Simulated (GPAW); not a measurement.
KNiF3:

```
CELL_PARAMETERS angstrom
4.00000 0.00000 0.00000
0.00000 4.00000 0.00000
0.00000 0.00000 4.00000
ATOMIC_POSITIONS crystal
Ni 0.50000 0.50000 0.50000
K 0.00000 0.00000 0.00000
F 0.50000 0.00000 0.50000
F 0.00000 0.50000 0.50000
F 0.50000 0.50000 0.00000
```

Base run:

```yaml
Program: GPAW 26.7.0
Functional: PBE
Potentials_or_basis: GPAW PAW data sets (gpaw-data 1.2.1)
Cutoff: 800 eV
Basis: pw
k_mesh: 7 × 7 × 7
Occupations: fermi-dirac, width 0.05 eV
Spin: collinear spin, ferromagnetic start
Starting_moments: "[1.0, 0.0, 0.0, 0.0, 0.0] μB"
```

Its results: band gap on the k mesh 0.79 eV, indirect (least direct gap 1.11 eV); pressure 5.1 GPa; net moment 2.00 μB per cell; site moments Ni +1.75; K -0.00; F +0.07 μB.

The run is repeated on the same cell with these changes: functional from PBE to r2SCAN; k mesh from 7 × 7 × 7 to 6 × 6 × 6. What comes out?

Band gap on the k mesh 2.44 eV, indirect (least direct gap 2.73 eV); pressure 0.8 GPa; net moment 2.00 μB per cell; site moments Ni +1.81; K -0.00; F +0.06 μB.

Several settings changed at once, so the effect can't be laid on one alone.

Caveats: the stock nickel data set gives pressures a few GPa off other programs; a cell with one magnetic atom can't hold antiferromagnetic order, which such compounds often take; an odd mesh through Γ misses points on the zone boundary, where band edges often lie (some runs); the PAW data sets were made with another functional, which shifts forces and pressure a little (some runs).

Wall time of the runs with 5 atoms in the input: PBE single point, 2.2 min; r2SCAN band structure, 15 min. They ran on one thread of Arm Neoverse V2. Each time covers all that its run computed. The hosts were shared with other jobs, which can slow a run.
